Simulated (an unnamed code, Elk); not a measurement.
ZrB by two all-electron programs

```yaml
crystal:
  lattice:
    - [0.00000, 2.32500, 2.32500]
    - [2.32500, 0.00000, 2.32500]
    - [2.32500, 2.32500, 0.00000]
  atoms:
    - { symbol: Zr, position: [0.00000, 0.00000, 0.00000] }
    - { symbol: B, position: [0.50000, 0.50000, 0.50000] }
```

Atom numbers follow the list: Zr1, B2.

Conventional cell: a = 4.650 Å, b = 4.650 Å, c = 4.650 Å, α = 90.00°, β = 90.00°, γ = 90.00°. Around Zr (atom 1) lie 6 B at 2.33 Å. B (atom 2) has 6 Zr at 2.33 Å as nearest neighbours.

The cell comes from COD entry 9008776, which wasn't checked; take it as a given geometry.

Spin polarisation is left out, and whether a magnetic state lies lower isn't shown here.

Methods: DFT, PBE, all-electron LAPW, scalar-relativistic (unnamed code); DFT, PBE, all-electron APW+lo, Dirac cores, scalar-relativistic bands (Elk 11.2.3 with local patches).

For LAPW: a Γ-centred 14×14×14 k mesh, Fermi–Dirac smearing of 0.05 eV, basis error target 0.25 meV/atom, no spin polarisation. Elk uses a Γ-centred 11×11×11 k mesh, Fermi–Dirac smearing of 0.0544 eV, R·Kmax = 8 on the mean sphere radius, lmax = 10.

Levels are in eV from the Fermi level of each run, named by the unnamed code's filling and matched by band index.

```json
{"quantity": "third level below zero at K (0.375, 0.375, 0.750)", "unnamed code": "-5.650", "Elk": "-5.680", "difference": "-0.030"}
{"quantity": "highest filled level at K (0.375, 0.375, 0.750)", "unnamed code": "-0.701", "Elk": "-0.731", "difference": "-0.030"}
{"quantity": "lowest empty level at K (0.375, 0.375, 0.750)", "unnamed code": "0.293", "Elk": "0.270", "difference": "-0.023"}
{"quantity": "third empty level at K (0.375, 0.375, 0.750)", "unnamed code": "6.067", "Elk": "6.075", "difference": "+0.008"}
{"quantity": "third level below zero at X (0.500, 0.000, 0.500)", "unnamed code": "-6.481", "Elk": "-6.512", "difference": "-0.031"}
{"quantity": "highest filled level at X (0.500, 0.000, 0.500)", "unnamed code": "-0.284", "Elk": "-0.313", "difference": "-0.029"}
{"quantity": "lowest empty level at X (0.500, 0.000, 0.500)", "unnamed code": "2.562", "Elk": "2.556", "difference": "-0.006"}
{"quantity": "third empty level at X (0.500, 0.000, 0.500)", "unnamed code": "5.491", "Elk": "5.503", "difference": "+0.012"}
{"quantity": "third level below zero at W (0.500, 0.250, 0.750)", "unnamed code": "-0.954", "Elk": "-0.985", "difference": "-0.031"}
{"quantity": "lowest empty level at W (0.500, 0.250, 0.750)", "unnamed code": "5.215", "Elk": "5.226", "difference": "+0.011"}
```

(1) How closely do the listed levels (all under 8 eV) agree, and where least?

Answers

(1) On average within 21 meV; the largest difference is 31 meV, for the third level below zero at X (0.500, 0.000, 0.500). Mesh, smearing or basis can differ between the runs, so the differences give a measure of numerical error and don't rank the programs.

Wall times with 2 atoms in the input: unnamed code, 20 s, on one thread (processor not recorded). The unnamed code was a development build.
